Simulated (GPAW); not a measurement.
MnI2 in GPAW: the effect of functional

Crystal: MnI2.

```
I Mn
1.0
     4.16000    0.00000    0.00000
    -2.08000    3.60267    0.00000
     0.00000    0.00000    6.82000
I Mn
2 1
Direct
  0.66667 0.33333 0.75000
  0.33333 0.66667 0.25000
  0.00000 0.00000 0.00000
```

Alike in all runs:

```yaml
Program: GPAW 26.7.0
Task: band structure
Cutoff: 600 eV
Basis: pw
k_mesh: 5 × 5 × 3
Occupations: fermi-dirac, width 0.05 eV
Spin: collinear spin, ferromagnetic start
Starting_moments: "[0.0, 0.0, 4.0] μB"
```

**Question.** One run gave: gap on the mesh 2.17 eV; pressure -0.3 GPa; largest force 0.33 eV/Å. Which functional did it use?
A. LDA
B. r2SCAN
C. PBEsol

**Answer.** B.

```tsv
functional	potentials or basis	gap on the mesh (eV)	pressure (GPa)	largest force (eV/Å)
PBEsol	PAW data sets generated in the run's folder for this functional	1.16	-2.3	0.52
LDA	the program's PAW data sets (release 1.2.1) made for this functional	0.92	-3.8	0.63
r2SCAN	GPAW PAW data sets (gpaw-data 1.2.1)	2.17	-0.3	0.33
```

Caveats: spin-orbit coupling is left out, which moves the levels of the heavy elements; the cell's inner coordinates are idealised or old, which leaves forces on the atoms; this functional lacks dispersion, which binds the layers, so the pressure and a relaxed spacing across them are unreliable (some runs); the PAW data sets were made with another functional, which shifts forces and pressure a little (some runs).

A k mesh can miss the band edges.

Not every run made on this cell is shown here.

Wall times with 3 atoms in the input: LDA band structure, 4.3 min; PBEsol band structure, 4.4 min; r2SCAN band structure, 13 min. They ran on one thread of Arm Neoverse V2. The times give a sense of scale, and aren't a controlled comparison. The hosts were shared with other jobs.
